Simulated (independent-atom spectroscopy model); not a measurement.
Photoelectron survey of ScH₂

Material: ScH₂, density 2.852 g/cm³ (from a cell in the Crystallography Open Database). Peak areas are calculated for a homogeneous solid (computed cross sections, dipole angular factors, TPP-2M paths, tabulated binding energies of the elements, no chemical shifts). The TPP-2M gap parameter is set to 0, which shortens the paths if the solid is an insulator. At this photon energy non-dipole terms are ignored and TPP-2M is extrapolated. Listed are full shells bound by more than 14 eV, with kinetic energy above 150 eV and area above 1 % of the strongest (a doublet is listed only if both partners pass the cuts on binding and kinetic energy, and then whole if its stronger partner passes 1 %); Auger lines and the 2s levels of N, O and F are left out, and shallow levels are bands in real solids.

Conditions: photon energy 2984.3 eV, 45° between source and analyser.

```csv
binding energy (eV),assignment,relative intensity
28.3,Sc 3p,16.2
51.1,Sc 3s,15.4
398.7,Sc 2p3/2,85.1
403.6,Sc 2p1/2,44.3
498.0,Sc 2s,100.0
```

No peak is listed for H: its lines are not excited, lie outside the range or fall under the cut.
